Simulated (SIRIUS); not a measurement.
Runs of SIRIUS 7.10.0 on YN. The structure is cubic, space group F-43m (No. 216). The conventional cell has a = 5.296 Å, b = 5.296 Å, c = 5.296 Å, α = 90.00°, β = 90.00°, γ = 90.00°. Y (site symmetry -43m) has 4 N at 2.29 Å as nearest neighbours. N (site symmetry -43m) is surrounded by 4 Y at 2.29 Å. The cell comes from a database or a generator and needn't be the stable form of this composition.

```csv
level,gap on the mesh (eV),pressure (GPa),relaxed volume (Å³/atom)
RPBE+D3,(c),0.0,18.36
RPBE+D3(BJ),(a),0.0,16.08
RPBE,2.34,0.0,(b)
RPBE+D4,2.47,0.1,17.92
```

Alike in all rows: task relaxation of cell and atoms; potentials or basis PseudoDojo 0.4.1 PBE standard (scalar relativistic); no spin polarisation; cell relaxed; k mesh 5 × 5 × 5; cutoff (eV) 1152; smearing fermi-dirac 0.05 eV.

Question: Estimate the missing entries.

Answer: (a) 2.66; (b) 18.73; (c) 2.40.

Caveats: the potentials were made for another functional, which shifts forces and pressure; an odd mesh through Γ misses points on the zone boundary, where band edges often lie.

A k mesh can miss the band edges, and the runs leave out spin-orbit coupling on Y.

Wall time of the runs with 2 atoms in the input: RPBE+D3 cell relaxation, 40 s; RPBE cell relaxation, 40 s; RPBE+D4 cell relaxation, 61 s; RPBE+D3(BJ) cell relaxation, 64 s. They ran on one thread of Arm Neoverse V2. The times give a sense of scale, and aren't a controlled comparison. The hosts were shared with other jobs.
